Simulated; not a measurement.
## What moves the pressure of PbS?

```
CELL_PARAMETERS angstrom
0.00000 2.96500 2.96500
2.96500 0.00000 2.96500
2.96500 2.96500 0.00000
ATOMIC_POSITIONS crystal
Pb 0.00000 0.00000 0.00000
S 0.50000 0.50000 0.50000
```

Atoms are numbered in the order listed.

The cell is COD entry 9000001, as deposited and not checked against the literature; nothing was relaxed.

Theory: DFT, PBE, all-electron LAPW, scalar-relativistic.

Numerical set-up: a Γ-centred 8×8×8 k mesh, Fermi–Dirac smearing of 0.01 eV, basis error target 0.5 meV/atom, no spin polarisation.

Spin–orbit coupling is off unless a change turns it on.

In this reference run the pressure is 2.3 GPa (positive in compression). Each change below is made alone, on the same k mesh, with fractional coordinates held unless an atom is moved; x, y and z are the Cartesian axes.

Question: Order the changes by the shift of the pressure, most negative first.
A. functional r2scan
B. volume scaled by 1.025
C. volume scaled by 0.98
D. equal xy, yz and zx engineering shear strains of -2 %
E. volume scaled by 1.01
F. functional pbesol

Answer: F (-3.1 GPa), B (-1.5 GPa), A (-0.9 GPa), E (-0.6 GPa), D (0.0 GPa), C (+1.3 GPa).

Cost: 7 timed runs behind this (inputs of 2 atoms) needed 8 to 22 s of wall time each (median 11 s), on one thread of Arm Neoverse V1 or Intel Xeon Platinum 8488C (Sapphire Rapids), where recorded. Some hosts were shared, and the program was a development build.
